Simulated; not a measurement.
Runs of the program on Cu3Pd. Symmetry: Pm-3m, No. 221, cubic system. The conventional cell has a = 3.690 Å, b = 3.690 Å, c = 3.690 Å, α = 90.00°, β = 90.00°, γ = 90.00°. Pd (site symmetry m-3m) is surrounded by 12 Cu at 2.61 Å. Around Cu (site symmetry 4/mmm) lie 4 Pd at 2.61 Å and 8 Cu at 2.61 Å.

| level | cutoff (eV) | gap on the mesh (eV) | pressure (GPa) | relaxed volume (Å³/atom) |
| --- | --- | --- | --- | --- |
| revPBE | 420 | none | 0.0 | 13.19 |
| BLYP | 420 | none | 0.0 | 13.68 |
| r2SCAN | 500 | none | 0.0 | 12.40 |
| LDA | 420 | none | 0.0 | (b) |
| PBEsol | 420 | none | 0.0 | 12.21 |
| PBE | 420 | none | 0.0 | 12.88 |
| RPBE | 420 | none | 0.0 | (a) |

Alike in all rows: task relaxation of cell and atoms; potentials or basis built-in PAW; no spin polarisation; cell relaxed; k mesh 7 × 7 × 7; smearing fermi-dirac 0.05 eV.

**Question.** Fill in the values left out.

**Answer.** (a) 13.31; (b) 11.79.

Caveats: the plane-wave basis is chosen anew once the cell has moved, so the energies of steps on either side of that aren't comparable; the PAW data sets come from PBE, with cores solved anew for the run's functional, which leaves a small shift of forces and pressure (some runs).

A k mesh can miss the band edges, and the runs leave out spin-orbit coupling on Pd.

A gap of «none» marks a metal or a gap under the smearing width.

Wall-clock times with 4 atoms in the input: LDA cell relaxation, 7.6 s; PBEsol cell relaxation, 7.8 s; PBE cell relaxation, 8.1 s; revPBE cell relaxation, 11 s; RPBE cell relaxation, 11 s; BLYP cell relaxation, 12 s; r2SCAN cell relaxation, 15 s. They ran on 2 threads of Arm Neoverse V1. The times give a sense of scale, and aren't a controlled comparison. The hosts were shared with other jobs. The program was a development build.
